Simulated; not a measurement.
# TiS: the crystal squeezed far

One table from this session's results is given with a row withheld; the runs are named, their logs left out.

Method: DFT PBE, with the methods named in each step.

## Starting point

It takes space group P-6m2 (No. 187, hexagonal). The conventional cell has a = 3.267 Å, b = 3.267 Å, c = 3.217 Å, α = 90.00°, β = 90.00°, γ = 120.00°. Around Ti (site symmetry -6m2) lie 6 S at 2.48 Å. Around S (site symmetry -6m2) lie 6 Ti at 2.48 Å.

As a file:

```
CELL_PARAMETERS angstrom
3.26717 0.00000 0.00000
-1.63359 2.82945 0.00000
0.00000 0.00000 3.21706
ATOMIC_POSITIONS crystal
Ti 0.66667 0.33333 0.00000
S 0.00000 0.00000 0.50000
```

Whether this phase is the stable one at these pressures isn't tested.

Atoms are numbered in the order of the input: Ti1, S2.

The first run:

Contents of input.yaml:

```yaml
crystal:
  lattice:
    - [3.2671707815, 0.0, 0.0]
    - [-1.6335853908, 2.8294528953, 0.0]
    - [0.0, 0.0, 3.21706211]
  atoms:
    - { symbol: Ti, position: [0.6666666667, 0.3333333333, 0.0] }
    - { symbol: S, position: [0.0, 0.0, 0.5] }
kpoints:
  mp_grid: { grid: [13, 13, 11] }
  band_path:
    path:
      - [0.0, 0.0, 0.0]
      - [0.5, 0.0, 0.0]
      - [0.3333333333, 0.3333333333, 0.0]
      - [0.0, 0.0, 0.0]
      - [0.0, 0.0, 0.5]
      - [0.5, 0.0, 0.5]
      - [0.3333333333, 0.3333333333, 0.5]
      - [0.0, 0.0, 0.5]
      - [0.5, 0.0, 0.5]
    npoints: 14
scf:
  occupations: { method: fermi_dirac, width: 0.05 }
hamiltonian:
  xc: pbe
  pseudopotentials: { kind: all_electron, lapw: { basis_error: 0.001 } }
output:
  forces: true
  stress: true
  eigenvalues: true
  populations: true
```

Started as:

```
$ dft run input.yaml --threads 1 --pin off --max-ram 2048MiB --backend cpu --events-out ev --progress --plain --runs-dir out
```

Steps of the session up to this table: The reference volume, LAPW; Volume scaled by 1, crystal datasets; Volume scaled by 0.9, LAPW; Volume scaled by 0.85, LAPW; Volume scaled by 0.7, LAPW; Volume scaled by 0.7, norm-conserving.

One of the session's tables, all rows but one given; the rest of the session is left out.

```
          method  volume over the first  volume (Å³/atom)  pressure (GPa)
            LAPW                      1            14.870            0.20
            LAPW                    0.9            13.383           18.60
            LAPW                   0.85            12.639           32.20
            LAPW                    0.7            10.409          104.84
             PAW                      1                 ?               ?
             PAW                    0.9            13.383           18.57
             PAW                   0.85            12.639           32.15
             PAW                    0.7            10.409          104.70
crystal datasets                      1            14.870            0.19
 norm-conserving                    0.7            10.409          104.74
```

Q: Estimate the row for PAW, 1 from the others.

The run gave: volume (Å³/atom): 14.870; pressure (GPa): 0.18.

Limits of these values: Warnings in the runs' records: crystal datasets made.

Run times: 14 timed runs behind this (inputs of 2 atoms) needed 6.8 to 33 s of wall time each (median 19 s), on one thread of Arm Neoverse V1. The hosts were shared, so the times are rough. The program was a development build.
